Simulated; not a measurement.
# BaO: what symmetry allows forces and stress to be

```
CELL_PARAMETERS angstrom
4.77587 -0.08809 -0.03717
-0.08809 4.77587 -0.03717
-0.03086 -0.03086 4.20227
ATOMIC_POSITIONS crystal
Ba 0.01736 0.51736 0.26584
Ba 0.50497 0.00497 0.70961
O 0.49509 0.48259 0.01227
O 0.98259 0.99509 0.01227
```

Level of theory: DFT PBEsol, scalar-relativistic, plane waves, PAW.

Cutoff 420 eV; k points 6×6×8 on the computed 4-atom cell (Γ-centred); Gaussian smearing, width 0.02 eV; no spin polarisation.

This distorted cell has space group Cm, with 2 operations.

**Question.** Without a calculation: in which directions can each atom feel a force?

**Answer.** A force must be left unchanged by every operation that keeps its atom in place, so it lies in the space that those operations leave fixed. Atoms that the group maps onto each other feel forces of one size.
```csv
atom,site symmetry,operations at the site,equivalent to atom,allowed force (Cartesian)
Ba1,m,2,1,"in the plane normal to (-0.71, 0.71, 0.00)"
Ba2,m,2,2,"in the plane normal to (-0.71, 0.71, 0.00)"
O3,1,1,3,any direction
O4,1,1,3,any direction
```

That leaves 7 independent force components of 12, tied by 2 conditions that the forces sum to zero, so 5 remain. A relaxation in this cell that keeps the symmetry moves the atoms in these directions alone.

**Question.** And the stress tensor?

**Answer.** It must be invariant under the point group, which leaves 4 independent components: xx = yy, yz = xz.

**Question.** Do the computed values obey this?

**Answer.** Yes. Forces (eV/Å):
```
Ba1 -0.318 -0.318 -0.782
Ba2  0.125  0.125  1.269
O3   0.018  0.176 -0.244
O4   0.176  0.018 -0.244
```

Stress (GPa, compression positive, xx yy zz yz xz xy): -6.60 -6.60 -7.93 -0.21 -0.21 2.20. The program imposes the same operations on density, forces and stress, so this confirms the analysis and is no independent test of the calculation.

This form isn't the usual stable structure of the compound.

The PBEsol single point behind this (4 atoms in its input) took 13 s of wall time on one thread (processor not recorded). The command was `dft run input.yaml --threads 1 --pin off --max-ram 1331MiB --backend cpu --events-out ev --progress --plain --runs-dir out`. The program was a development build.
